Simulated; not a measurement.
# YbTlS2: the effect of starting spin order

YbTlS2:

```
Tl Yb S
1.0
     2.04585    1.18117    6.75263
    -2.04585    1.18117    6.75263
     0.00000   -2.36234    6.75263
Tl Yb S
1 1 2
Cartesian
  0.0000 0.0000 10.1289
  0.0000 0.0000 0.0000
  0.0000 0.0000 15.0372
  0.0000 0.0000 5.2207
```

The cell is a database's computed one.

Alike in all runs:

- Program: an electronic-structure code
- Task: single point
- Functional: PBE
- Potentials or basis: built-in PAW
- Cutoff: 420 eV (not typed: the program's choice for these potentials)
- k mesh: 8 × 8 × 8
- Occupations: fermi-dirac, width 0.05 eV

| starting spin order | spin | starting moments | energy over the lowest run (meV/atom) | largest force (eV/Å) | final net moment (μB) | final largest site moment (μB) |
| --- | --- | --- | --- | --- | --- | --- |
| spin off | no spin polarisation | - | ? | ? | ? | ? |
| fm | collinear spin, ferromagnetic start | [0.0, 1.0, 0.0, 0.0] μB | 0.0 | 0.81 | 0.42 | 0.36 |
| random | collinear spin, random start | [0.0, -0.97, 0.0, 0.0] μB | 0.0 | 0.81 | -0.42 | 0.36 |

Q: What does the run with starting spin order spin off give?

A: Energy over the lowest run 2.4 meV/atom; largest force 0.79 eV/Å; final net moment 0.00 μB; final largest site moment 0.00 μB.

Cost: 3 timed runs behind this (PBE single point; inputs of 4 atoms) took 1.9 to 8.8 s of wall time each, on 2 threads of AMD EPYC 9R45 (Zen 5). Launch command: `dft run input.yaml --threads 2 --pin off --max-ram 5632MiB --backend cpu --events-out ev --progress --plain --runs-dir out`. The hosts were shared, and the program was a development build.
